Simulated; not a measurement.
RbMgH3 and KMgH3: one element swapped

```
H Mg Rb
1.0
     4.17652    0.00000    0.00000
     0.00000    4.17652    0.00000
     0.00000    0.00000    4.17652
H Mg Rb
3 1 1
Direct
  0.00000 0.50000 0.50000
  0.50000 0.00000 0.50000
  0.50000 0.50000 0.00000
  0.50000 0.50000 0.50000
  0.00000 0.00000 0.00000
```

All energies were calculated with an electronic-structure code (r2SCAN; 500 eV; 6×6×6 Γ-centred mesh; fermi-dirac occupations of width 0.035 eV). Spin: none. Single points at fixed atoms.

Now every Rb is replaced by K on the same fractional sites, and the cell goes from 14.57 to 12.95 Å³ an atom (a = 4.016 Å, b = 4.016 Å, c = 4.016 Å, α = 90.00°, β = 90.00°, γ = 90.00°; 6×6×6 Γ-centred mesh, fermi-dirac occupations of width 0.100 eV).

Give the results for both cells and read them.

The runs give:

```
                  quantity  RbMgH3   KMgH3
      gap on the mesh (eV)    2.70    3.14
            pressure (GPa)    -1.9    -0.6
formation energy (eV/atom)  -0.324  -0.359
```

Mean Bader charges in e: Rb +0.77 becomes K +0.79; H -0.81 → -0.81, Mg +1.65 → +1.65. K is about as electronegative as Rb (Pauling 0.82 against 0.82), and the charges barely move. The gap on the mesh goes from 2.70 to 3.14 eV.

Origins: RbMgH3, a known structure type with other elements put in, at an estimated volume; KMgH3, a database entry at a slightly scaled volume. An invented cell need not be a known compound.

Caveats: atoms and cells are not relaxed; pressure is positive in compression; a dash marks a value that doesn't apply or isn't given.

Timing: of two timed runs behind this (inputs of 5 atoms), the shorter took 26 s of wall time and the longer 55 s, on one thread (processor not recorded). The program was a development build.
